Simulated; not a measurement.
This is a single-point calculation with the program on a 4-atom cell of AlGaN2 (Cm) from a materials database; the level of theory is r2SCAN. The cell was relaxed with r2SCAN and then strained (uniaxial +1.36 % along y, other directions held), with the atoms relaxed again with r2SCAN; k points keep the names of the unstrained zone.

```yaml
crystal:
  lattice:
    - [3.1434241456, 0.0, 0.0]
    - [-1.5717120728, 2.7593082432, 0.0]
    - [0.0, 0.0, 5.0929817061]
  atoms:
    - { symbol: Al, position: [-0.000290609, -0.0005812179, 0.9997753289] }
    - { symbol: Ga, position: [0.667089567, 0.3341791341, 0.4979642364] }
    - { symbol: "N", position: [0.6678407768, 0.3356815537, 0.111701364] }
    - { symbol: "N", position: [-0.0013064016, -0.0026128032, 0.6269590806] }
kpoints:
  mp_grid: { grid: [12, 12, 6] }
  band_path:
    path:
      - [0.0, 0.0, 0.0]
      - [0.5, 0.0, 0.0]
      - [0.3333333333, 0.3333333333, 0.0]
      - [0.0, 0.0, 0.5]
      - [0.5, 0.0, 0.5]
      - [0.3333333333, 0.3333333333, 0.5]
    npoints: 1
hamiltonian:
  xc: r2scan
scf:
  occupations: { method: fixed }
  n_extra_bands: 5
output:
  forces: true
  stress: true
  eigenvalues: true
```

Some lines of the output have been replaced by numbered gaps.
```
scf.n_extra_bands = 5 over 13 filled bands (N_el = 26.0): the run solves 18 bands
Functional definition: r2SCAN
Crystal: 4 atoms, lattice volume = 44.175 Å³
Basis set: ecut = 500 eV, 1105 PW (Γ)
Symmetry: 2 space group operations
Space group: Cm (ITA 8)
k-points: 242 of 864 (time reversal used)
NSCF: frozen V_eff on 6 k-points
Free energy (F): -5104.831564 eV
[1]
--- Forces (eV/Å), atoms counted from 1 ---
  atom   1  Al      0.00000    -0.00002    -0.00001
  atom   2  Ga      0.00000    -0.00003      0.00053
  atom   3  N       0.00000      0.00001    -0.00188
  atom   4  N       0.00000      0.00004      0.00138
--- Stress (GPa, compression-positive) ---
[2]
--- Band table (eV; the first three rows and the last of 242) ---
[3]
```

The rows of the band table are 0: (0, 0, 0) = Γ, 1: (0, 0, 1/6), 2: (0, 0, 1/3), 241: (-1/2, 1/4, -1/2).

Task: What stood in the gaps? They hold the Fermi energy and the band table, the stress.

Result:
```
[1]
Fermi energy:    8.163596 eV
[2]
       -1.735707       0.000000       0.000000
        0.000000      -5.132765       0.021912
        0.000000       0.022037      -1.301087
  P = ⅓ Tr σ = -2.7232 GPa (-27.232 kbar)
[3]
  k-point 0: bands = […, 1.5378, 6.9073, 7.0230, 8.0468, 8.0793, 8.1636, 11.4339, 14.2164, 18.6506, 19.2104, …]
  k-point 1: bands = […, 1.9480, 6.9510, 7.0644, 7.3985, 8.0284, 8.1191, 11.9818, 14.2815, 18.4594, 19.1810, …]
  k-point 2: bands = […, 2.9705, 6.0946, 7.0534, 7.1601, 7.9178, 8.0172, 12.9474, 14.3750, 18.0634, 19.0537, …]
  k-point 241: bands = […, 2.2218, 3.0254, 4.8192, 4.9360, 6.6557, 6.9244, 14.6301, 15.1262, 16.8361, 17.5421, …]
```
The trailing digits, and the zero of the energies, depend on the potentials and thresholds.

The r2SCAN gap is direct at Γ: 3.27 eV. The mean pressure at these positions is -2.72 GPa, compression counted positive.

Command: `dft run input.yaml --threads 4 --pin off --max-ram 4608MiB --backend cpu --events-out ev --progress --plain --runs-dir out`.

Task: It took 15 s on 4 threads of Intel(R) Xeon(R) Processor @ 2.70GHz, on a shared host, load about 0.9 per core. What peak of host memory did it reach?

Result: About 0.67 GiB.

The values are computed, spin-unpolarised, and not measurements.
